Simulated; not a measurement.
**One atom moved along a line in Al₂O₃**

The calculation used an electronic-structure code, DFT LDA, scalar-relativistic, plane waves, PAW. The runs took a 420 eV cutoff, a Γ-centred 6×4×8 mesh and Gaussian smearing (0.05 eV). No spin polarisation. Energies are free energies at this smearing, counted from the undisturbed cell; pressure is positive in compression.

Reference structure (relaxed at this level; this form isn't the usual structure):

```xyz
10
Lattice="4.5926 0.0000 0.0000 0.0000 9.5731 0.0000 0.0000 0.0000 2.9746" Properties=species:S:1:pos:R:3 pbc="T T T"
Al    1.9008    3.1687    1.4873
Al    2.6918    6.4044    1.4873
Al    4.1971    1.6179    0.0000
Al    0.3955    7.9553    0.0000
O     3.3597    2.1318    1.4873
O     0.0000    0.0000    0.0000
O     3.5291    6.9184    0.0000
O     1.0634    2.6548    0.0000
O     1.2329    7.4413    1.4873
O     2.2963    4.7866    1.4873
```

Atom 6 (O) is moved by x along the Cartesian unit vector (1.000, 0.000, 0.000); the cell and all other atoms stay fixed.

| x (Å) | ΔE (meV/cell) |
| --- | --- |
| -0.2000 | 113.9 |
| -0.1200 | 41.4 |
| -0.0400 | 4.6 |
| 0.0000 | 0.0 |
| 0.0600 | 10.4 |
| 0.0800 | 18.4 |
| 0.1000 | 28.8 |
| 0.1400 | 56.2 |
| 0.1600 | 73.3 |
| 0.1800 | 92.5 |

Problem. Predict the pressure (GPa) at each point.

Solution.
```csv
x (Å),pressure (GPa)
-0.2000,-0.2
-0.1200,-0.1
-0.0400,0.0
0.0000,0.0
0.0600,0.0
0.0800,-0.1
0.1000,-0.1
0.1400,-0.1
0.1600,-0.1
0.1800,-0.2
```

Timing: 10 of the runs behind this (LDA single point; inputs of 10 atoms) took 2 to 4.8 s of wall time each (median 3.8 s), on 2 threads of AMD EPYC 9R45 (Zen 5). Launch command: `dft run input.yaml --threads 2 --pin off --max-ram 5120MiB --backend cpu --events-out ev --progress --plain --runs-dir out`. The hosts were shared, and the program was a development build.
